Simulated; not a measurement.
Runs of the program on TiCo. It takes space group Pm-3m (No. 221, cubic). The conventional cell has a = 2.986 Å, b = 2.986 Å, c = 2.986 Å, α = 90.00°, β = 90.00°, γ = 90.00°. Co (site symmetry m-3m) is surrounded by 8 Ti at 2.59 Å. Ti (site symmetry m-3m) is surrounded by 8 Co at 2.59 Å. The cell comes from a database or a generator and needn't be the stable form of this composition.

```csv
spin,fixed moment (μB),k mesh,gap on the mesh (eV),pressure (GPa),moment (μB)
"collinear, ferromagnetic start",-,9 × 9 × 9,none,-0.5,0.82
"collinear, ferromagnetic start",4.5,8 × 8 × 8,-,25.5,4.50
"collinear, ferromagnetic start",6.0,8 × 8 × 8,-,43.8,6.00
"collinear, ferromagnetic start",3.8,8 × 8 × 8,-,18.7,3.80
"collinear, ferromagnetic start",3.0,8 × 8 × 8,-,11.9,3.00
"collinear, program default start",0.0,8 × 8 × 8,-,-2.5,0.00
"collinear, ferrimagnetic start",-,9 × 9 × 9,none,-0.5,0.82
"collinear, ferromagnetic start",0.8,8 × 8 × 8,-,0.1,0.80
"non-collinear, random start",-,7 × 7 × 7,none,(a),0.83
"collinear, ferromagnetic start",1.5,8 × 8 × 8,-,1.8,1.50
"collinear, random start",-,9 × 9 × 9,none,-0.5,0.82
off,-,9 × 9 × 9,none,(b),-
```

Alike in all rows: task single point; level PBE; potentials or basis built-in PAW; cell as given; cutoff (eV) 420; smearing fermi-dirac 0.05 eV.

Q: Fill in the values left out.

A: (a) -0.3; (b) -2.4.

Caveats: the total moment is fixed, so each spin has its own Fermi level (some runs); the thresholds are loose for stress (some runs); the pressure on the cell as given is tens of GPa (some runs).

A gap of «none» marks a metal or a gap under the smearing width.

Cost: 12 timed runs behind this (PBE single point; inputs of 2 atoms) needed 0.72 to 9.5 s of wall time each (median 1.9 s), on 2 threads of Arm Neoverse V1 or Arm Neoverse V2. Launch command: `dft run input.yaml --threads 2 --pin off --max-ram 5632MiB --backend cpu --events-out ev --progress --plain --runs-dir out`. The hosts were shared, so the times are rough. The program was a development build.
